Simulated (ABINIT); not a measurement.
Crystal: ZnSnO3.

```
CELL_PARAMETERS angstrom
2.67545 1.54467 4.74148
-2.67545 1.54467 4.74148
0.00000 -3.08934 4.74148
ATOMIC_POSITIONS crystal
Sn 0.50184 0.50184 0.50184
Sn 0.00184 0.00184 0.00184
Zn 0.78407 0.78407 0.78407
Zn 0.28407 0.28407 0.28407
O 0.39277 0.10711 0.71281
O 0.71281 0.39277 0.10711
O 0.10711 0.71281 0.39277
O 0.21281 0.60711 0.89277
O 0.60711 0.89277 0.21281
O 0.89277 0.21281 0.60711
```

The cell comes from a database or a generator and needn't be the stable form of this composition.

Program: ABINIT 10.8.3 (patched build). Alike in all runs: task band structure; no spin polarisation; cell as given; smearing fermi-dirac 0.05 eV.

Q: Order these runs on this cell by their pressure, lowest first.
A. level PBE; potentials or basis JTH PAW PBE v2.0; k mesh 6 × 6 × 6; cutoff (eV) 626; fine-grid cutoff 1224.51 eV
B. level r2SCAN; potentials or basis JTH PAW PBE v2.0; k mesh 4 × 4 × 4; cutoff (eV) 762; fine-grid cutoff 1360.57 eV
C. level LDA; potentials or basis JTH PAW LDA v2.0; k mesh 6 × 6 × 6; cutoff (eV) 626; fine-grid cutoff 1224.51 eV

A: C (-13.1 GPa), B (-9.1 GPa), A (-1.5 GPa).

Caveats: the atomic spheres overlap; the PAW data sets were made with another functional, which shifts forces and pressure a little (some runs).

Wall times with 10 atoms in the input: r2SCAN band structure, 15 min on 4 MPI ranks; LDA band structure, 27 min on one thread; PBE band structure, 39 min on one thread. They ran on Arm Neoverse V2. Launch command of the longest: `abinit run.abi > log 2>&1`. Each time covers all that its run computed. The hosts were shared with other jobs.
